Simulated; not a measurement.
Trial structure of BPd₂, not yet relaxed:

```cif
data_structure
_symmetry_space_group_name_H-M 'I4/mmm'
_symmetry_Int_Tables_number 139
_cell_length_a 3.7557
_cell_length_b 3.7557
_cell_length_c 6.1899
_cell_angle_alpha 90.000
_cell_angle_beta 90.000
_cell_angle_gamma 90.000
_cell_volume 87.31
loop_
_atom_site_label
_atom_site_type_symbol
_atom_site_symmetry_multiplicity
_atom_site_Wyckoff_symbol
_atom_site_fract_x
_atom_site_fract_y
_atom_site_fract_z
_atom_site_occupancy
B1 B 2 a 0.00000 0.00000 0.00000 1
Pd1 Pd 4 c 0.00000 0.50000 0.00000 1
```

Theory: DFT PBE, scalar-relativistic, plane waves, PAW. Settings: cutoff 420 eV, Γ-centred mesh 6×6×6 on the computed 3-atom cell, Gaussian smearing of 0.10 eV; no spin polarisation.

The zero of energy is the elements' standard structures at the same level; no fitted shifts are applied.

Task: Estimate its pressure, forces and energy as it stands.

Result: The pressure is 32.2 GPa (the mean over three directions, positive in compression), the largest force is 0.00 eV/Å (symmetry fixes the atoms), and the energy is +0.82 eV/atom against the elements. The shortest distance is 1.88 Å.

Task: Is it a good guess?

Result: A rough one: relaxing gains about 0.48 eV/atom (the start's value is from the coarse mesh, so the gain is rough) in 11 ionic steps and ends at +0.34 eV/atom on the finer mesh. The symmetry stays I4/mmm (No. 139). The volume per atom grows by 4.3 %, from 14.6 to 15.2 Å³. The shortest distance goes from 1.88 Å (B–Pd) to 2.04 Å (B–Pd). The ratio c/a of the conventional cell changes by a factor of 0.81. Conventional cell: a = 4.088 Å, c = 5.448 Å. B is surrounded by 4 Pd at 2.04 Å; Pd has 2 B at 2.04 Å, 2 Pd at 2.72 Å and 4 Pd at 2.89 Å.

The last run used a 16×16×16 mesh for its 3-atom cell and Gaussian smearing of 0.10 eV. The relaxation can't lower the symmetry of the start, and the grade says only how near the guess is to its own end. A structure relaxed within its symmetry needn't be a true minimum. Another cell of BPd2 relaxed alike, in Pnnm (a cell as deposited in COD), lies 0.61 eV/atom lower, so this cell isn't the stable form at this level.

Wall-clock times, where recorded: PBE single point (2 runs, 3 atoms), 2.9 to 11 s each; PBE cell relaxation (3 runs, 3 to 6 atoms), 25 s to 5.1 min each. They ran on one thread of Arm Neoverse N1. Launch command: `dft run input.yaml --threads 1 --pin off --max-ram 2560MiB --backend cpu --events-out ev --progress --plain --runs-dir out`. This isn't a like-for-like benchmark. The hosts were shared, and the program was a development build.
